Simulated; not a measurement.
Set up this calculation, as the native input.

* Task: band structure
* Functional: r2SCAN
* Potentials or basis: all-electron LAPW, scalar-relativistic
* Cutoff: 439 eV (chosen from the basis error)
* Basis error allowed: 0.002 eV/atom
* k mesh: 11 × 11 × 11
* Occupations: fermi-dirac, width 0.05 eV
* Spin: no spin polarisation

Crystal: CuO.

```
Cu O
1.0
     0.00000    2.11656    2.11656
     2.11656    0.00000    2.11656
     2.11656    2.11656    0.00000
Cu O
1 1
Direct
  0.02950 0.02810 0.90803
  0.47050 0.47190 0.59197
```

The cell comes from a database or a generator and needn't be the stable form of this composition.

The cell isn't the ideal one: atom 2 moved 0.45 Å.

One way to write it, as run:

input.yaml

```yaml
crystal:
  lattice:
    - [0.0, 2.11656, 2.11656]
    - [2.11656, 0.0, 2.11656]
    - [2.11656, 2.11656, 0.0]
  atoms:
    - { symbol: Cu, position: [0.02949772, 0.02810087, 0.90802599] }
    - { symbol: O, position: [0.47050228, 0.47189913, 0.59197401] }
kpoints:
  mp_grid: { grid: [11, 11, 11] }
  band_path:
    path:
      - [0.0, 0.0, 0.0]
      - [0.5, 0.0, 0.5]
      - [0.5, 0.25, 0.75]
      - [0.375, 0.375, 0.75]
      - [0.0, 0.0, 0.0]
      - [0.5, 0.5, 0.5]
      - [0.625, 0.25, 0.625]
      - [0.5, 0.25, 0.75]
    npoints: 8
scf:
  occupations: { method: fermi_dirac, width: 0.05 }
hamiltonian:
  xc: r2scan
  pseudopotentials: { kind: all_electron, lapw: { basis_error: 0.002 } }
output:
  forces: true
  stress: true
  eigenvalues: true
```

Potentials or basis: all-electron LAPW, scalar-relativistic.

Run with:

```bash
$ dft run input.yaml --threads 1 --pin off --max-ram 3072MiB --backend cpu --events-out ev --progress --plain --runs-dir out
```

It gave:

```yaml
Pressure: 11.0 GPa
Largest_force: 0.883 eV/Å
Band_gap_along_the_path: none (metal or under the smearing width)
```

Caveat: an odd number of electrons without spin polarisation forces a metal; a magnetic or distorted state may lie lower; the run has no spin polarisation; semilocal functionals often make such compounds metallic where correlation or magnetic order opens a gap, which also shifts bond lengths.

Run time: 2.9 min on 1 thread of Arm Neoverse V2, with other jobs on the host, peak memory 1.1 GiB.
